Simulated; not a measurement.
**How the vibrations of YSb change with volume**

Level of theory: DFT LDA, scalar-relativistic, plane waves, PAW. Cutoff 420 eV, 12×12×12 k-points (Γ-centred), Fermi-Dirac smearing of 0.15 eV. No spin polarisation. Phonons by linear response, acoustic sum rule imposed.

Relaxed structure:
```
CELL_PARAMETERS angstrom
0.00000 3.02981 3.02981
3.02981 0.00000 3.02981
3.02981 3.02981 0.00000
ATOMIC_POSITIONS crystal
Y 0.50000 0.50000 0.50000
Sb 0.00000 0.00000 0.00000
```

In a metal, frequencies depend on the k mesh and the smearing, soft modes most.

Cells at 0.98 and 1.02 times the equilibrium volume were relaxed in shape and atoms as far as symmetry leaves them free; γ = −d ln ν / d ln V, modes matched by rank.

Question: Give the optical frequencies at Γ (cm⁻¹) at the three volumes and the mode Grüneisen parameters.

Answer:
```tsv
0.98 V	V	1.02 V	γ	degeneracy
181	174	168	1.91	3
```

Question: What pressures hold the two strained cells, and what bulk modulus follows?

Answer: 1.47 GPa at 0.98 V and -1.33 GPa at 1.02 V, so B = −dP/d ln V ≈ 70 GPa.

Timing: 6 of the runs behind this took 2.8 to 45 s of wall time each (median 24 s), on one thread of Intel Xeon Platinum 8488C (Sapphire Rapids). The hosts were shared with other jobs. The program was a development build.
